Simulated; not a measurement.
# TiGeSb: a fit and a missing row

TiGeSb, P4/nmm, a = 3.727 Å, c = 8.258 Å. The structure is a COD entry; whether it is the stable form wasn't checked. The program: PBE, PAW, 420 eV, Γ-centred 10×10×6 mesh on 6 atoms, Gaussian smearing 0.10 eV; no spin polarisation. Shape and atoms are relaxed at each volume; pressure is positive in compression.

| V (Å³/atom) | P (GPa) |
| --- | --- |
| 16.827 | 16.86 |
| 17.400 | 11.53 |
| 17.974 | 7.03 |
| 18.548 | 3.22 |
| 19.121 | 0.00 |
| 19.695 | ? |
| 20.268 | -5.02 |
| 21.033 | -7.53 |

Problem. Take V0 = 19.121 Å³/atom, fit the third-order Birch–Murnaghan form to the other rows, and predict the missing pressure.

Solution. With the Eulerian strain f = ½[(V0/V)^(2/3) − 1] and y = P/[3f(1 + 2f)^(5/2)], the form is the line y = B0 + 1.5 B0 (B0′ − 4) f. Rows (f, y): 0.04447, 102.1; 0.03245, 101.2; 0.02105, 100.4; 0.01025, 99.5; -0.01905, 96.8; -0.03078, 95.6. Means f = 0.009732, y = 99.267; Σ(Δf)² = 0.004321, ΣΔfΔy = 0.3748; the slope is their ratio. y = 98.42 + 86.75 f GPa, so B0 = 98.4 GPa and B0′ = 4 + 2 × (86.75)/(3 × 98.42) = 4.59. At V = 19.695, f = -0.00976, y = 97.57 and P = -2.72 GPa. The run gave -2.72 GPa, the same to the digits shown.

Cost: 8 runs of about 8.8 core-minutes in all, on AMD EPYC 9R14 (Zen 4) (shared hosts).